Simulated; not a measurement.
# Deforming CuI

```
CELL_PARAMETERS angstrom
3.73317 -3.71109 0.00000
3.73317 3.71109 0.00000
0.00000 0.00000 4.30700
ATOMIC_POSITIONS crystal
Cu 0.42044 0.57956 0.75000
Cu 0.57956 0.42044 0.25000
I 0.77004 0.22996 0.75000
I 0.22996 0.77004 0.25000
```

Atoms are numbered in the order listed.

Structure from Materials Project entry mp-1007922 (possibly hypothetical), not relaxed further.

No spin–orbit coupling, which matters for the heavy atoms here.

The calculation used DFT, PBE, all-electron LAPW, scalar-relativistic.

Sampling and basis: a Γ-centred 5×5×6 k mesh, Fermi–Dirac smearing of 0.02 eV, basis error target 0.5 meV/atom, no spin polarisation.

The unchanged cell is at 1.35 GPa.

x, y and z are the Cartesian axes of the cell as listed; fractional coordinates follow a strain, and an engineering shear is twice the off-diagonal strain component.

Problem. One change gave: energy change under 1 meV/atom; stress change (xx, yy, zz, yz, xz, xy) 0.00, 0.00, 0.02, -0.34, -0.06, 0.01 GPa, compression positive; change of the force on I3 (0.001, -0.001, 0.061) eV/Å; gap on the k mesh 1.02 → 1.02 eV. Which change was it?
A. equal xy, yz and zx engineering shear strains of +2 %
B. equal xy, yz and zx engineering shear strains of -3 %
C. equal xy, yz and zx engineering shear strains of -2 %
D. equal xy, yz and zx engineering shear strains of +3 %
E. equal xy, yz and zx engineering shear strains of -1 %
F. equal xy, yz and zx engineering shear strains of +1 %

Solution. F. For equal xy, yz and zx engineering shear strains of -2 %: energy change +1 meV/atom; stress change (xx, yy, zz, yz, xz, xy) 0.01, 0.02, 0.06, 0.68, 0.10, -0.04 GPa, compression positive; change of the force on I3 (-0.001, -0.002, -0.121) eV/Å; gap on the k mesh 1.02 → 1.02 eV. For equal xy, yz and zx engineering shear strains of +3 %: energy change +3 meV/atom; stress change (xx, yy, zz, yz, xz, xy) 0.03, 0.04, 0.14, -1.04, -0.18, 0.03 GPa, compression positive; change of the force on I3 (0.004, -0.005, 0.185) eV/Å; gap on the k mesh 1.02 → 1.02 eV. For equal xy, yz and zx engineering shear strains of -3 %: energy change +3 meV/atom; stress change (xx, yy, zz, yz, xz, xy) 0.03, 0.04, 0.14, 1.02, 0.15, -0.07 GPa, compression positive; change of the force on I3 (0.000, -0.004, -0.181) eV/Å; gap on the k mesh 1.02 → 1.02 eV. For equal xy, yz and zx engineering shear strains of -1 %: energy change under 1 meV/atom; stress change (xx, yy, zz, yz, xz, xy) 0.00, 0.00, 0.02, 0.34, 0.05, -0.02 GPa, compression positive; change of the force on I3 (-0.001, 0.000, -0.060) eV/Å; gap on the k mesh 1.02 → 1.02 eV. For equal xy, yz and zx engineering shear strains of +2 %: energy change +2 meV/atom; stress change (xx, yy, zz, yz, xz, xy) 0.01, 0.02, 0.06, -0.69, -0.12, 0.02 GPa, compression positive; change of the force on I3 (0.002, -0.002, 0.122) eV/Å; gap on the k mesh 1.02 → 1.02 eV.

Cost: 7 timed runs behind this (inputs of 4 atoms) took 2.3 to 3.4 min of wall time each (median 2.6 min), on one thread of Arm Neoverse V2 or Intel Xeon Platinum 8488C (Sapphire Rapids), where recorded. Launch command of the longest: `dft run input.yaml --threads 1 --pin off --max-ram 4096MiB --backend cpu --events-out ev --progress --plain --runs-dir out`. Some hosts were shared, so the times are rough. The program was a development build.
